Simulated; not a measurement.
Space group P6_3/mmc (No. 194). a = 3.758 Å, b = 3.758 Å, c = 5.820 Å, α = 90.00°, β = 90.00°, γ = 120.00°
| atom | site | symmetry | x | y | z |
| --- | --- | --- | --- | --- | --- |
| V | 2a | -3m. | 0.0000 | 0.0000 | 0.0000 |
| Se | 2c | -6m2 | 0.3333 | 0.6667 | 0.2500 |

Equation of state of this VSe structure (not necessarily the ground state), with shape and atoms relaxed at each volume where symmetry leaves them free. It has no gap at any of these volumes. All numbers below come from DFT PBE, scalar-relativistic, plane waves, PAW.

Plane waves to 420 eV, a k mesh through Γ of 12×12×8 on the computed 4-atom cell and Gaussian smearing (0.10 eV); collinear spin.

```
V (Å³/atom) E − E(largest V) (meV/atom) P (GPa)
     16.193                        27.51     9.40
     16.727                         2.10     5.67
     17.261                       -11.24     2.53
     17.794                       -15.41     0.02
     18.328                       -11.69    -2.38
     18.862                         0.00    -4.38
```

Question: Fit a third-order Birch–Murnaghan equation to E(V).

Answer: V0 = 17.78 Å³/atom, B0 = 83 GPa, B0' = 4.1.

The state reached may not be the lowest one. The program reads another magnetic order as possibly lower. Moments started parallel, and an antiferromagnetic order may lie lower.

Timing: 5 of the runs behind this (PBE fixed-volume relaxation; inputs of 4 atoms) took 2.1 to 4 min of wall time each (median 3.4 min), on one thread of Intel Xeon at 2.5 GHz (Skylake/Cascade Lake). Launch command: `dft run input.yaml --threads 1 --pin off --max-ram 2560MiB --backend cpu --events-out ev --progress --plain --runs-dir out`. The hosts were shared, and the program was a development build.
